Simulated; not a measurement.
This script for an equation of state with a fit of TaN, space group P6/mmm with the Python package of the program (0.2.0) holds a mistake.

`eos_tan.py`
```python
"""Bulk modulus of TaN from an E(V) curve."""

import dft as az
import numpy as np
from scipy.optimize import curve_fit

XC = "pbesol"
SIGMA = 0.15
KGRID = (5, 5, 8)

vectors0 = np.array([
    [5.191, 0.0, 0.0],
    [-2.5955, 4.495538, 0.0],
    [0.0, 0.0, 2.908],
])
sites = [
    ("Ta", (0.0, 0.0, 0.0)),
    ("Ta", (1 / 3, 2 / 3, 0.5)),
    ("Ta", (2 / 3, 1 / 3, 0.5)),
    ("N", (0.5, 0.0, 0.0)),
    ("N", (0.5, 0.5, 0.0)),
    ("N", (0.0, 0.5, 0.0)),
]


def build(cell):
    crystal = az.Crystal(lattice=az.Lattice.of(cell))
    for symbol, position in sites:
        crystal = crystal.atom(symbol, position)
    return crystal

def vinet(v, e0, v0, b0, b1):
    eta = (v / v0) ** (1 / 3)
    return e0 + 2 * b0 * v0 / (b1 - 1) ** 2 * (2 - (5 + 3 * b1 * (eta - 1) - 3 * eta) * np.exp(-1.5 * (b1 - 1) * (eta - 1)))

# scale the volume, keep shape and fractions
volumes, energies, pressures = [], [], []
for scale in np.linspace(0.88, 1.12, 7):
    cell = vectors0 * scale ** (1 / 3)
    calc = (
        build(cell).calculation()
        .functional(XC)
        .occupations(az.OccupationsMethod.METHFESSEL_PAXTON, width=SIGMA)
        .basis(38 * az.Ry)
        .pseudopotentials("gth")
        .kpoints(*KGRID)
        .stress()
    )
    r = calc.run(threads=1).report
    volumes.append(abs(np.linalg.det(cell)) / len(sites))
    energies.append(r["free_energy_ev"] / len(sites))
    pressures.append(np.trace(r["stress_gpa"]) / 3)
    print(f"V = {volumes[-1]:8.4f} A^3/atom  F = {energies[-1]:.5f} eV/atom  P = {pressures[-1]:8.3f} GPa")

guess = (min(energies), volumes[int(np.argmin(energies))], 0.5, 4.5)
(e0, v0, b0, b1), _ = curve_fit(vinet, np.array(volumes), np.array(energies), p0=guess, maxfev=20000)
print(f"Vinet fit: V0 = {v0:.4f} A^3/atom, B0 = {160.21766 * b0:.1f} GPa, B1 = {b1:.2f}")
print("largest residual", round(1000 * float(np.abs(vinet(np.array(volumes), e0, v0, b0, b1) - energies).max()), 3), "meV/atom")
```

`python eos_tan.py` gives:
```text
Traceback (most recent call last):
  File "eos_tan.py", line 45, in <module>
    .pseudopotentials("gth")
     ~~~~~~~~~~~~~~~~^^^^^^^
  ...
dft.errors.InputError: .pseudopotentials('gth'): not one of nc, nc_fr, paw, paw_fr, all_electron  [hamiltonian.pseudopotentials.kind]
```
(Library frames cut from the traceback.)

What is wrong, and how is it mended?

The fault: that kind of potential isn't served. The change:

```diff
--- before
+++ after
@@ -44,3 +44,2 @@
         .basis(38 * az.Ry)
-        .pseudopotentials("gth")
         .kpoints(*KGRID)
```

With that change:

```console
$ python eos_tan.py
V =   9.9531 A^3/atom  F = -5093.16697 eV/atom  P =   55.473 GPa
V =  10.4055 A^3/atom  F = -5093.29121 eV/atom  P =   33.316 GPa
V =  10.8579 A^3/atom  F = -5093.35910 eV/atom  P =   15.397 GPa
V =  11.3103 A^3/atom  F = -5093.38137 eV/atom  P =    0.885 GPa
V =  11.7628 A^3/atom  F = -5093.36669 eV/atom  P =  -10.871 GPa
V =  12.2152 A^3/atom  F = -5093.32208 eV/atom  P =  -20.385 GPa
V =  12.6676 A^3/atom  F = -5093.25328 eV/atom  P =  -28.066 GPa
Vinet fit: V0 = 11.3411 A^3/atom, B0 = 322.4 GPa, B1 = 4.29
largest residual 0.019 meV/atom
```

Reading the output:
- Total energies depend on the potentials; only differences at equal settings carry meaning.
- No spin polarisation was allowed.
- Shape and fractional positions are held along the curve, so the bulk modulus is an upper value where they are free to relax.
- The mesh is modest for a metal, so energies can be off by several to tens of meV an atom and pressures by half a GPa or more; differences at equal mesh fare better.
- Pressure is positive in compression.
- Spin-orbit coupling, which matters for elements this heavy, is left out.
- The starting cell is as deposited in a crystallographic database; the results hold for this polymorph, which needn't be the stable one.
- It ran for 25 s on 1 thread of Intel(R) Xeon(R) Processor @ 2.30GHz, with other jobs on the host, peak memory 0.61 GiB.
